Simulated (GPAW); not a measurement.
Crystal: ZrSiO4 (Zircon).

```
Zr Si O
1.0
    -3.30350    3.30350    2.99100
     3.30350   -3.30350    2.99100
     3.30350    3.30350   -2.99100
Zr Si O
2 2 8
Direct
  0.00000 0.00000 0.00000
  0.75000 0.25000 0.50000
  0.50000 0.50000 0.00000
  0.25000 0.75000 0.50000
  0.67970 0.49580 0.81610
  0.24580 0.92970 0.31610
  0.67970 0.86360 0.18390
  0.61360 0.92970 0.68390
  0.07030 0.38640 0.31610
  0.50420 0.32030 0.18390
  0.07030 0.75420 0.68390
  0.13640 0.32030 0.81610
```

| Item | Value |
| --- | --- |
| Program | GPAW 26.7.0 |
| Task | single point |
| Functional | PBE |
| Potentials or basis | GPAW PAW data sets (gpaw-data 1.2.1) |
| Cutoff | 800 eV |
| Basis | pw |
| k mesh | 6 × 6 × 6 |
| Occupations | fermi-dirac, width 0.05 eV |
| Spin | no spin polarisation |

On this cell: pressure 7.7 GPa; largest force 0.789 eV/Å; band gap on the k mesh 4.73 eV, indirect (least direct gap 4.96 eV).

The same run follows on a disturbed copy (atoms moved at random, drawn with an rms of 0.05 Å):

```xyz
12
Lattice="-3.3035 3.3035 2.9910 3.3035 -3.3035 2.9910 3.3035 3.3035 -2.9910" Properties=species:S:1:pos:R:3 pbc="T T T"
Zr   -0.0207   -0.0132   -0.0140
Zr    0.0237    3.2660    1.4489
Si    0.0065   -0.0009    2.9556
Si    3.3345    0.0067    1.4585
O     2.0768    3.3216    1.0848
O     3.3293   -1.2191    2.5817
O     1.2194   -0.0005    4.0666
O     3.3170    1.3083    2.5941
O     2.1136    0.0336    0.4188
O     0.0260    1.2434    1.9161
O     4.5713    0.0076    0.3574
O     3.3519    2.1312   -1.0604
```

What changes?

The energy moves by +29.3 meV/atom; pressure 7.4 GPa; largest force 3.260 eV/Å; band gap on the k mesh 4.79 eV, indirect (least direct gap 5.07 eV).

Forces in eV/Å, atoms in the order of the input:
```
Zr   1.120  0.628 -0.013
Zr  -0.488  0.907  0.594
Si  -0.050  1.440  2.637
Si   0.422  0.814  1.424
O    0.487  0.043 -0.765
O    0.107  0.970 -0.677
O    0.248  0.127  0.049
O    0.173 -2.732 -1.349
O   -0.569 -0.048 -0.616
O   -0.207  0.441 -0.398
O   -1.011  0.027  1.045
O   -0.232 -2.618 -1.929
```

Stress tensor (GPa, compression positive):
```
 6.39 -0.02  1.32
-0.02  7.94  1.04
 1.32  1.04  7.98
```

A k mesh can miss the band edges.

Cost: of two timed runs behind this (PBE single point; inputs of 12 atoms), the shorter took 7.1 min of wall time and the longer 28 min, on one thread of Arm Neoverse V1. The hosts were shared with other jobs, which can slow a run.
